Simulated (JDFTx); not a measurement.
# SrB6 (Pm-3m) in JDFTx: a series of runs

The runs below take SrB6 through single point, with LDA, PBE.

All numbers are computed with JDFTx 1.7.0 (patched build); they aren't measurements. Logs are shortened: lines on timing, memory, paths and dates and some standing lists are left out, and cuts for length are marked. The log counts tension as positive stress, the text compression.

**Experimental background.**

From “Bulk Band Gaps in Divalent Hexaborides”, 2001, arxiv:cond-mat/0107429, for a bulk crystal of SrB6: band gap 1.15 ± 0.1 eV.

The results are compared with them further down.

### Step 1. Starting point

It takes space group Pm-3m (No. 221, cubic). The conventional cell has a = 4.190 Å, b = 4.190 Å, c = 4.190 Å, α = 90.00°, β = 90.00°, γ = 90.00°. Around Sr (site symmetry m-3m) lie 24 B at 3.09 Å. B (site symmetry 4mm) is surrounded by 5 B at 1.73 to 1.74 Å.

### Step 2. Single point, LDA

Contents of SrB6.in:

```
lattice \
    7.9179524622     0.0000000000     0.0000000000 \
    0.0000000000     7.9179524622     0.0000000000 \
    0.0000000000     0.0000000000     7.9179524622
coords-type Cartesian
ion Sr     0.0000000000     0.0000000000     0.0000000000 1
ion B      3.9589762311     6.2789363025     3.9589762311 1
ion B      3.9589762311     1.6390161597     3.9589762311 1
ion B      6.2789363025     3.9589762311     3.9589762311 1
ion B      1.6390161597     3.9589762311     3.9589762311 1
ion B      3.9589762311     3.9589762311     6.2789363025 1
ion B      3.9589762311     3.9589762311     1.6390161597 1

ion-species pseudo/Sr.upf
ion-species pseudo/B.upf
elec-cutoff 38 304
elec-ex-corr lda-PW
kpoint-folding 6 6 6
elec-smearing Fermi 0.0018374661
elec-n-bands 21
electronic-SCF nIterations 100 energyDiffThreshold 1e-09
electronic-minimize nIterations 30 energyDiffThreshold 1e-7
converge-empty-states yes
forces-output-coords Cartesian

dump-name run.$VAR
dump End Ecomponents EigStats BandEigs Kpoints Forces Stress ElecDensity
```

Potentials or basis: PseudoDojo-SR-LDA-0.4.1-standard with smoothed tails.

Command:

```bash
$ jdftx -c 1 -i SrB6.in -o SrB6.out
```

The log of the run:

```text
*************** JDFTx 1.7.0 (patched build) ***************

Input parsed successfully to the following command list (including defaults):
[... the input with its defaults ...]

---------- Setting up symmetries ----------

Found 48 point-group symmetries of the bravais lattice
Found 48 space-group symmetries with basis
Applied RMS atom displacement 0 bohrs to make symmetries exact.

---------- Initializing the Grid ----------
R =
[      7.91795            0            0  ]
[            0      7.91795            0  ]
[            0            0      7.91795  ]
unit cell volume = 496.408
G =
[   0.793537          0          0  ]
[          0   0.793537          0  ]
[          0          0   0.793537  ]
Minimum fftbox size, Smin = [  64  64  64  ]
Chosen fftbox size, S = [  64  64  64  ]

---------- Initializing tighter grid for wavefunction operations ----------
R =
[      7.91795            0            0  ]
[            0      7.91795            0  ]
[            0            0      7.91795  ]
unit cell volume = 496.408
G =
[   0.793537          0          0  ]
[          0   0.793537          0  ]
[          0          0   0.793537  ]
Minimum fftbox size, Smin = [  44  44  44  ]
Chosen fftbox size, S = [  48  48  48  ]

---------- Exchange Correlation functional ----------
Initalized Slater LDA exchange.
Initalized Perdew-Wang LDA correlation.

---------- Setting up pseudopotentials ----------
Width of ionic core gaussian charges (only for fluid interactions / plotting) set to 0

Reading pseudopotential file 'pseudo/Sr.upf':
  'Sr' pseudopotential, 'SLA  PW   NOGX NOGC' functional
  Generated using ONCVPSP code by D. R. Hamann
  10 valence electrons, 3 orbitals, 6 projectors, 1001 radial grid points, with lMax = 2
    4S    l: 0   occupation:  2.0   eigenvalue: -1.503733
    4P    l: 1   occupation:  6.0   eigenvalue: -0.840087
    5S    l: 0   occupation:  2.0   eigenvalue: -0.133819
  Core radius for overlap checks: 1.50 bohrs.

Reading pseudopotential file 'pseudo/B.upf':
  'B' pseudopotential, 'SLA  PW   NOGX NOGC' functional
  Generated using ONCVPSP code by D. R. Hamann
  3 valence electrons, 2 orbitals, 4 projectors, 1001 radial grid points, with lMax = 1
    2S    l: 0   occupation:  2.0   eigenvalue: -0.344843
    2P    l: 1   occupation:  1.0   eigenvalue: -0.136532
  Core radius for overlap checks: 1.18 bohrs.

Initialized 2 species with 7 total atoms.

Folded 1 k-points by 6x6x6 to 216 k-points.

[... 24 lines left out ...]
LCAOMinimize: Iter:   4  F: -48.1907594816783629  |grad|_K:  3.340e-08  alpha:  8.469e-01  linmin:  1.418e-04  cgtest: -3.780e-02
	FillingsUpdate:  mu: +0.356798391  nElectrons: 28.000000
LCAOMinimize: Iter:   5  F: -48.1907594816869462  |grad|_K:  7.915e-09  alpha:  1.060e+00  linmin:  1.907e-01  cgtest: -6.881e-01
LCAOMinimize: Converged (|Delta F|<1.000000e-06 for 2 iters).

-------- Electronic minimization -----------
Will mix electronic density at each iteration.
	FillingsUpdate:  mu: +0.356798391  nElectrons: 28.000000
	FillingsUpdate:  mu: +0.315924307  nElectrons: 28.000000
SCF: Cycle:  0   F: -48.387666725065330   dF: -1.969e-01   |Residual|: 9.057e-02   |deigs|: 5.716e-02
	FillingsUpdate:  mu: +0.315893294  nElectrons: 28.000000
SCF: Cycle:  1   F: -48.406369311956958   dF: -1.870e-02   |Residual|: 3.867e-02   |deigs|: 1.479e-02
	FillingsUpdate:  mu: +0.316265292  nElectrons: 28.000000
SCF: Cycle:  2   F: -48.408870671790702   dF: -2.501e-03   |Residual|: 1.212e-02   |deigs|: 6.483e-03
	FillingsUpdate:  mu: +0.315001864  nElectrons: 28.000000
SCF: Cycle:  3   F: -48.409299623924419   dF: -4.290e-04   |Residual|: 4.188e-03   |deigs|: 4.617e-03
	FillingsUpdate:  mu: +0.314890699  nElectrons: 28.000000
SCF: Cycle:  4   F: -48.409349934830921   dF: -5.031e-05   |Residual|: 1.458e-03   |deigs|: 2.635e-03
	FillingsUpdate:  mu: +0.315048262  nElectrons: 28.000000
SCF: Cycle:  5   F: -48.409360730351580   dF: -1.080e-05   |Residual|: 5.627e-04   |deigs|: 1.883e-03
	FillingsUpdate:  mu: +0.315006115  nElectrons: 28.000000
SCF: Cycle:  6   F: -48.409363712453342   dF: -2.982e-06   |Residual|: 2.411e-04   |deigs|: 5.768e-04
	FillingsUpdate:  mu: +0.314974801  nElectrons: 28.000000
SCF: Cycle:  7   F: -48.409364852966100   dF: -1.141e-06   |Residual|: 2.021e-04   |deigs|: 4.947e-04
[... 15 lines left out ...]
SCF: Cycle: 15   F: -48.409366023733952   dF: -6.393e-09   |Residual|: 6.315e-05   |deigs|: 3.234e-04
	FillingsUpdate:  mu: +0.314990464  nElectrons: 28.000000
SCF: Cycle: 16   F: -48.409366026211501   dF: -2.478e-09   |Residual|: 5.265e-05   |deigs|: 1.351e-04
	FillingsUpdate:  mu: +0.314989598  nElectrons: 28.000000
SCF: Cycle: 17   F: -48.409366029050524   dF: -2.839e-09   |Residual|: 3.314e-05   |deigs|: 1.168e-04
	FillingsUpdate:  mu: +0.314989178  nElectrons: 28.000000
SCF: Cycle: 18   F: -48.409366030146025   dF: -1.096e-09   |Residual|: 2.236e-05   |deigs|: 9.653e-05
	FillingsUpdate:  mu: +0.314989272  nElectrons: 28.000000
SCF: Cycle: 19   F: -48.409366030015512   dF: +1.305e-10   |Residual|: 2.490e-05   |deigs|: 7.134e-05
	FillingsUpdate:  mu: +0.314988098  nElectrons: 28.000000
SCF: Cycle: 20   F: -48.409366031189855   dF: -1.174e-09   |Residual|: 8.484e-06   |deigs|: 1.583e-04
	FillingsUpdate:  mu: +0.314988088  nElectrons: 28.000000
SCF: Cycle: 21   F: -48.409366031219882   dF: -3.003e-11   |Residual|: 8.052e-06   |deigs|: 1.097e-04
	FillingsUpdate:  mu: +0.314987469  nElectrons: 28.000000
SCF: Cycle: 22   F: -48.409366031374589   dF: -1.547e-10   |Residual|: 6.446e-07   |deigs|: 1.372e-04
SCF: Converged (|Delta E|<1.000000e-09 for 2 iters).

Setting wave functions to eigenvectors of Hamiltonian
Converging empty states (this may take a while):
EmptyStates: None of the convergence criteria satisfied.
|deigs|: 1.423e-03

# Stress tensor in Cartesian coordinates [Eh/a0^3]:
[  0.000162517            0            0  ]
[            0  0.000162517            0  ]
[            0            0  0.000162517  ]

# Ionic positions in cartesian coordinates:
ion Sr   0.000000000000000   0.000000000000000   0.000000000000000 1
ion B   3.958976231100000   6.278936302500000   3.958976231100000 1
ion B   3.958976231100000   1.639016159700000   3.958976231100000 1
ion B   6.278936302500000   3.958976231100000   3.958976231100000 1
ion B   1.639016159700000   3.958976231100000   3.958976231100000 1
ion B   3.958976231100000   3.958976231100000   6.278936302500000 1
ion B   3.958976231100000   3.958976231100000   1.639016159700000 1

# Forces in Cartesian coordinates:
force Sr  -0.000000000000000  -0.000000000000000  -0.000000000000000 1
force B   0.000000000000000   0.014972663910801  -0.000000000000000 1
force B   0.000000000000000  -0.014972663910801   0.000000000000000 1
force B   0.014972663910801   0.000000000000000  -0.000000000000000 1
force B  -0.014972663910801  -0.000000000000000   0.000000000000000 1
force B   0.000000000000000  -0.000000000000000   0.014972663910802 1
force B   0.000000000000000  -0.000000000000000  -0.014972663910802 1

# Energy components:
   Eewald =      -43.8178215820634378
       EH =        6.3147610021400515
     Eloc =      -25.8830179775943918
      Enl =        5.2824062990720693
      Exc =      -15.8144468407343108
 Exc_core =        3.7239931687365710
       KE =       21.7848445205967032
-------------------------------------
     Etot =      -48.4092814098467414
       TS =        0.0000846215278451
-------------------------------------
        F =      -48.4093660313745886

IonicMinimize: Iter:   0  F: -48.409366031374589  |grad|_K:  8.003e-03
IonicMinimize: None of the convergence criteria satisfied after 0 iterations.

#--- Lowdin population analysis ---
# oxidation-state Sr +1.881
# oxidation-state B -0.283 -0.283 -0.283 -0.283 -0.283 -0.283

Dumping 'run.eigStats' ...
	eMin: -0.953125 at state 0 ( [ +0.000000 +0.000000 +0.000000 ] spin 0 )
	HOMO: +0.313071 at state 3 ( [ +0.000000 +0.000000 +0.500000 ] spin 0 )
	mu  : +0.314988
	LUMO: +0.316007 at state 3 ( [ +0.000000 +0.000000 +0.500000 ] spin 0 )
	eMax: +0.616334 at state 19 ( [ +0.500000 +0.500000 +0.500000 ] spin 0 )
	HOMO-LUMO gap: +0.002936
	Optical gap  : +0.002936 at state 3 ( [ +0.000000 +0.000000 +0.500000 ] spin 0 )
WARNING: the last solve of the electrons (or of bands or displaced states from it) ended unconverged.
Done!
```

Run time: 3.6 min. Hardware: 1 thread of Arm Neoverse V1, shared host; peak memory 0.21 GiB.

Results:

| Property | Result |
| --- | --- |
| Free energy | -1317.2860 eV |
| Pressure | -4.8 GPa |
| Largest force | 0.770 eV/Å |
| Band gap on the k mesh | 0.08 eV, direct |
| Loewdin charges | Sr +1.88; B -0.28 e |

Forces in eV/Å, atoms in the order of the input:
```
Sr   0.000  0.000  0.000
B    0.000  0.770  0.000
B    0.000 -0.770  0.000
B    0.770  0.000  0.000
B   -0.770  0.000  0.000
B    0.000  0.000  0.770
B    0.000  0.000 -0.770
```

Levels at points of the mesh, in eV from the valence-band top:
```csv
k point,band 12,band 13,band 14,band 15,band 16,band 17
"(0.00, 0.00, 0.00)",-0.34,-0.34,-0.34,3.07,3.07,3.07
"(0.00, 0.00, 0.50)",-2.02,-1.46,0.00,0.08,3.75,3.75
"(0.00, 0.50, 0.50)",-2.56,-1.18,-1.18,3.56,3.56,5.29
"(0.50, 0.50, 0.50)",-0.87,-0.87,-0.87,5.16,5.47,6.86
```

Caveat: the empty levels aren't tightly converged.

### Step 3. Single point, PBE

Contents of SrB6.in:

```
lattice Cubic 7.9179524622
coords-type Lattice
ion Sr     0.0000000000     0.0000000000     0.0000000000 1
ion B      0.5000000000     0.7930000000     0.5000000000 1
ion B      0.5000000000     0.2070000000     0.5000000000 1
ion B      0.7930000000     0.5000000000     0.5000000000 1
ion B      0.2070000000     0.5000000000     0.5000000000 1
ion B      0.5000000000     0.5000000000     0.7930000000 1
ion B      0.5000000000     0.5000000000     0.2070000000 1

ion-species pseudo/Sr.upf
ion-species pseudo/B.upf
elec-cutoff 38 304
elec-ex-corr gga-PBE
kpoint-folding 6 6 6
elec-smearing Fermi 0.0018374661
elec-n-bands 21
electronic-SCF nIterations 100 energyDiffThreshold 1e-09
electronic-minimize nIterations 30 energyDiffThreshold 1e-7
converge-empty-states yes
forces-output-coords Cartesian

dump-name run.$VAR
dump End Ecomponents EigStats BandEigs Kpoints Forces Stress ElecDensity
```

Potentials or basis: PseudoDojo-SR-PBE-0.5-standard with smoothed tails.

Command:

```bash
$ jdftx -c 1 -i SrB6.in -o SrB6.out
```

It took 4 min on 1 thread of Arm Neoverse V1, shared host; peak memory 0.21 GiB.

The run converged. Its results:

```yaml
Free_energy: -1310.2881 eV
Pressure: 1.9 GPa
Largest_force: 0.950 eV/Å
Band_gap_on_the_k_mesh: 0.18 eV, direct
Loewdin_charges: Sr +1.89; B -0.28 e
```

Forces on the atoms (eV/Å):
```
Sr   0.000  0.000  0.000
B    0.000  0.950  0.000
B    0.000 -0.950  0.000
B    0.950  0.000  0.000
B   -0.950  0.000  0.000
B    0.000  0.000  0.950
B    0.000  0.000 -0.950
```

Levels at points of the mesh, in eV from the valence-band top:
```csv
k point,band 11,band 12,band 13,band 14,band 15,band 16,band 17,band 18
"(0.00, 0.00, 0.00)",-4.91,-0.34,-0.34,-0.34,3.09,3.09,3.09,4.30
"(0.00, 0.00, 0.50)",-2.03,-2.03,-1.46,0.00,0.18,3.79,3.79,4.68
"(0.00, 0.50, 0.50)",-2.56,-2.56,-1.18,-1.18,3.61,3.61,5.37,5.43
"(0.50, 0.50, 0.50)",-3.61,-0.86,-0.86,-0.86,5.14,5.68,6.91,6.95
```

Caveat: the empty levels aren't tightly converged.

### Step 4. Against experiment

Step 2. Measured gap of SrB6: 1.15 eV (“Bulk Band Gaps in Divalent Hexaborides”, 2001, arxiv:cond-mat/0107429). This calculation gives 0.08 eV (-1.07 eV). So large a miss can be the level of theory's own, or it may mean another phase, state or a wrong row. Spin-orbit coupling on Sr is left out. The value is that of LDA on a finite k mesh, which can miss the band edges, without temperature or zero-point motion. Semilocal functionals fall short of measured gaps as a rule.

Step 3. Against the measured gap of SrB6, 1.15 eV (“Bulk Band Gaps in Divalent Hexaborides”, 2001, arxiv:cond-mat/0107429), the calculated 0.18 eV is off by -0.97 eV. Spin-orbit coupling on Sr is left out. The value is that of PBE on a finite k mesh, which can miss the band edges, without temperature or zero-point motion. Semilocal functionals fall short of measured gaps as a rule.
